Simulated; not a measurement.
# Na4GdSc3O8: a relaxation

The task is a relaxation on Na4GdSc3O8. The structure is shown as the input types it.

Method: DFT PBEsol+U, scalar-relativistic, plane waves, PAW; settings changed (as first typed).

1 further run of the same task is left out (set aside as unsound or not needed).

### 1 The system as given

It takes space group P1 (No. 1, triclinic). The conventional cell has a = 5.747 Å, b = 5.747 Å, c = 6.282 Å, α = 90.00°, β = 90.00°, γ = 113.74°. Na (site symmetry 1) has 4 O at 2.21 to 2.27 Å as nearest neighbours. Na (site symmetry 1) has 4 O at 2.22 to 2.28 Å as nearest neighbours. Na (site symmetry 1) has 4 O at 2.20 to 2.28 Å as nearest neighbours. Around Na (site symmetry 1) lie 4 O at 2.18 to 2.29 Å. Gd (site symmetry 1) has 6 O at 2.08 to 2.25 Å as nearest neighbours. Around Sc (site symmetry 1) lie 6 O at 2.10 to 2.26 Å. Around Sc (site symmetry 1) lie 6 O at 2.12 to 2.27 Å. Around Sc (site symmetry 1) lie 6 O at 2.12 to 2.29 Å. Only part of the 16 independent sites is listed.

Structure file:

```xyz
16
Lattice="-2.2211 -2.2211 4.8127 -2.2211 -2.2211 -4.8127 4.4421 -4.4421 0.0000" Properties=species:S:1:pos:R:3 pbc="T T T"
Na    2.2138   -2.1819    0.0331
Na   -2.2424   -2.2301    0.0297
Na    2.2190   -4.4153    2.3867
Na   -0.0666   -2.1992   -2.3863
Gd    0.0107   -4.4632    0.0210
Sc   -2.1949   -2.2128   -4.8138
Sc    0.0203   -2.2226    2.4317
Sc    2.1674   -4.4487   -2.3963
O    -0.0254   -4.4439    2.0960
O    -2.2258   -2.1956   -2.7131
O    -2.2099   -4.4265   -0.2604
O     2.2242   -4.4353   -0.2781
O     0.0228   -2.2320    0.2856
O    -0.0086   -6.6883    0.2951
O    -0.0145   -4.4608   -2.1039
O    -2.2260   -2.2336    2.7063
```

### 2 Input and run

File input.yaml:

```yaml
crystal:
  lattice:
    - [-2.2210693392, -2.2210693392, 4.8126702501]
    - [-2.2210693392, -2.2210693392, -4.8126702501]
    - [4.4421386785, -4.4421386785, 0.0]
  atoms:
    - { symbol: Na, position: [-0.0001565823, -0.0070290027, 0.4947731283] }
    - { symbol: Na, position: [0.5065068974, 0.5003254611, -0.0013906032] }
    - { symbol: Na, position: [0.4951752205, -0.0007382793, 0.7467413989] }
    - { symbol: Na, position: [0.0071162269, 0.5029600697, 0.2400429505] }
    - { symbol: Gd, position: [0.503341016, 0.4989871557, 0.5035767518], spin: 7.0 }
    - { symbol: Sc, position: [-0.0039991692, 0.9962360781, 0.0020120123] }
    - { symbol: Sc, position: [0.5005206355, -0.0047463181, 0.2524528214] }
    - { symbol: Sc, position: [0.0078225373, 0.5057471476, 0.7447016491] }
    - { symbol: O, position: [0.720808845, 0.2853001073, 0.4973390128] }
    - { symbol: O, position: [0.2157955414, 0.7795399157, -0.0033921806] }
    - { symbol: O, position: [0.7199333502, 0.7740325999, 0.2494959431] }
    - { symbol: O, position: [0.219993692, 0.2777780853, 0.7495830872] }
    - { symbol: O, position: [0.2783386976, 0.2189920697, 0.2538055819] }
    - { symbol: O, position: [0.7844449473, 0.723132689, 0.7518537557] }
    - { symbol: O, position: [0.2851601556, 0.7223193539, 0.5004649772] }
    - { symbol: O, position: [0.7831169096, 0.220797098, 0.0008539982] }
basis:
  ecutwfc: 420
kpoints:
  mp_grid: { grid: [4, 4, 2] }
hamiltonian:
  xc: pbesol
  hubbard: { sites: [{ species: Gd, l: f, u_eff: 6.0 }] }
scf:
  occupations: { method: gaussian, width: 0.02 }
  lower_state_search: "off"
  convergence: { dr2_threshold: 1.0e-20 }
  max_iter: 50
output:
  forces: true
  eigenvalues: true
  stress: true
magnetization:
  spin_polarized: true
relax:
  adjacent_minimum: "off"
  f_tol: 0.03
  max_steps: 45
  cell: { stress_tol: 0.2 }
```

Launch:

```sh
$ dft run input.yaml --threads 8 --pin off --max-ram 14336MiB --backend cpu --events-out ev --progress --plain --runs-dir out
```

**Question.** How will this run end, and is anything wrong with its input?

This run ends as converged. That alone doesn't make the input a sound one.

The suspect setting: scf.convergence.dr2_threshold is 1.0e-20. The risk: threshold needlessly tight. Once met, so tight a threshold does no harm; it costs cycles.

To check: delete scf.convergence.dr2_threshold (the default then holds).

Run times: of two timed runs behind this (inputs of 16 atoms), the shorter took 67 s of wall time and the longer 2 min, on 8 threads of Arm Neoverse V2. For example: PBEsol+U cell relaxation, 67 s. The hosts were shared with other jobs. The program was a development build.
